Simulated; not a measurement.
## In$_{3}$GaN$_{4}$ (P3m1), an elastic constant from a strain scan

These are results of DFT PBEsol, scalar-relativistic, plane waves, PAW, not measurements. Cutoff 420 eV, Γ-centred 12×12×4 k-points, Gaussian smearing of 0.15 eV. No spin polarisation. Energies are free energies at this smearing, counted from the undisturbed cell; pressure is positive in compression.

The starting cell (relaxed at this level; it needn't be the usual structure):

```
In Ga N
1.0
     3.44675    0.00000    0.00000
    -1.72337    2.98497    0.00000
     0.00000    0.00000   11.23484
In Ga N
3 1 4
Cartesian
  -1.7234 2.9850 8.4187
  0.0000 1.9900 0.0972
  0.0000 1.9900 5.5031
  -1.7234 2.9850 2.7736
  -1.7234 2.9850 0.8437
  -1.7234 2.9850 6.2670
  0.0000 1.9900 3.3266
  0.0000 1.9900 9.1799
```

The cell is strained by ε times the Voigt pattern (0, 1, 0, 0, 0, 0) (xx, yy, zz, yz, xz, xy; engineering shear) with fractional coordinates fixed. The cell holds 8 atoms in V0 = 115.59 Å³. The stress column is τ = (1/V0) dE/dε, got from the stress tensor σ (compression positive) at each point as −det(1 + εP) σ : P(1 + εP)⁻¹, with P the pattern as a tensor.

```csv
ε,ΔE (meV/atom),τ (GPa)
-0.0400,23.402,-13.681
-0.0300,12.805,-9.855
-0.0200,5.536,-6.312
0.0000,0.000,-0.001
0.0100,1.270,2.799
0.0200,4.978,5.382
0.0300,10.919,7.763
0.0400,?,?
```

Q: Which combination of elastic constants does this scan measure, and how large is it?

A: For small ε, τ = τ0 + Kε with K = pᵀCp, which for this pattern is C22 in the Cartesian frame shown. The parabola through τ at ε = -0.0200, 0 and 0.0100 has slope K = 292 GPa at zero. The energies per cell, E = NΔE, of the same two points give K = 2[E(ε₊)/ε₊ − E(ε₋)/ε₋]/[(ε₊ − ε₋)V0] = 298 GPa, in agreement. These are clamped-ion values.

Q: Predict the withheld row at ε = 0.0400 from the harmonic law, and compare.

A: ΔE = V0(τ0 ε + Kε²/2)/N = 21.055 meV/atom and τ = 11.67 GPa. The calculation gives 18.919 meV/atom and 9.95 GPa: the energy lies 10 % below the harmonic value, as bonds soften when stretched.

Forces appear on the atoms along this scan, and letting them relax would lower the energy and soften the response. In a metal these slopes depend on the k mesh and the smearing.

Timing: 8 of the runs behind this (PBEsol single point; inputs of 8 atoms) took 23 to 48 s of wall time each (median 33 s), on 2 threads of Arm Neoverse V1 or Arm Neoverse V2. Launch command: `dft run input.yaml --threads 2 --pin off --max-ram 5120MiB --backend cpu --events-out ev --progress --plain --runs-dir out`. The hosts were shared with other jobs. The program was a development build.
